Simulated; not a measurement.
## CdS (Hawleyite): equation of state with r2SCAN

CdS (Hawleyite):

```
Cd S
1.0
     0.00000    2.91650    2.91650
     2.91650    0.00000    2.91650
     2.91650    2.91650    0.00000
Cd S
1 1
Direct
  0.00000 0.00000 0.00000
  0.75000 0.75000 0.75000
```

```yaml
Program: an electronic-structure code
Task: equation of state
Functional: r2SCAN
Potentials_or_basis: all-electron LAPW, scalar-relativistic
Basis_error_allowed: 0.001 eV/atom
k_mesh: 8 × 8 × 8
Occupations: fermi-dirac, width 0.05 eV
Spin: no spin polarisation
```

* Equilibrium volume: 25.38 Å³/atom
* Bulk modulus: 60 GPa
* Pressure derivative of the bulk modulus: 4.5

Energy against volume, from the lowest point:
```
volume (Å³/atom)  energy (meV/atom)
          23.319              36.78
          23.815              20.37
          24.312               9.11
          24.808               2.46
          25.304               0.00
          25.800               1.22
          26.296               5.81
```

All runs of the series together: 100 s on 1 thread of Arm Neoverse V2, on a shared host.

Zero-point motion and thermal expansion aren't in these numbers.
